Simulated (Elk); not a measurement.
Momentum density of LaZn (Pm-3m)

```yaml
crystal:
  lattice:
    - [3.75000, 0.00000, 0.00000]
    - [0.00000, 3.75000, 0.00000]
    - [0.00000, 0.00000, 3.75000]
  atoms:
    - { symbol: La, position: [0.50000, 0.50000, 0.50000] }
    - { symbol: Zn, position: [0.00000, 0.00000, 0.00000] }
```

Conventional cell: a = 3.750 Å, b = 3.750 Å, c = 3.750 Å, α = 90.00°, β = 90.00°, γ = 90.00°. La (atom 1) is surrounded by 8 Zn at 3.25 Å. Zn (atom 2) has 8 La at 3.25 Å as nearest neighbours.

Unless marked otherwise, the numbers come from LDA, all-electron APW+lo in Elk 11.2.3 with local patches, scalar-relativistic. k mesh 8×8×8, Fermi-Dirac smearing of 0.027 eV, RKmax 7.5. Cell and positions are as listed in the database, not relaxed.

The momentum density of the 29 electrons in bands (cores left out) is summed up to 8 bohr⁻¹ and integrated over planes: J(p) = ∬ ρ(p) d²p⊥, in electrons a cell per bohr⁻¹, impulse approximation, no correlation correction.

Question: What are the directional profiles (Cartesian directions)?

Answer: 

```csv
p (bohr⁻¹),J[100],J[110],J[111]
0.00,10.279,10.562,10.398
0.25,9.860,9.751,9.767
0.50,8.427,8.383,8.443
0.75,6.220,6.356,6.234
1.00,4.591,4.451,4.511
1.25,3.434,3.487,3.500
1.50,2.814,2.811,2.783
1.75,2.348,2.335,2.320
2.00,2.001,2.017,2.015
2.25,1.742,1.738,1.741
2.50,1.486,1.491,1.496
2.75,1.262,1.268,1.279
3.00,1.072,1.068,1.066
3.25,0.890,0.890,0.878
3.50,0.726,0.731,0.731
3.75,0.599,0.598,0.603
4.00,0.486,0.481,0.483
```

Question: How many electrons have |p| along the first direction under 4 bohr⁻¹?

Answer: Twice the area under J[100] is 26.43 (the cutoff trims the planes, and the coarse grid in p adds an error of a per cent or so) of 29; the rest lies at higher momentum, in the tails that orthogonality to the cores and any tightly bound shells give, or beyond the cutoff.

Keep in mind: this read-out of Elk was held against a second program or published values on a few crystals only; momentum cutoff trims the tails of tight shells; anisotropy of a metal carries mesh noise.

The Elk run behind this (2 atoms in its input, one SCF iteration) needed 91 s of wall time on one thread of Arm Neoverse V1. Command: `OMP_NUM_THREADS=1 elk`. The host was shared, so the time is rough.
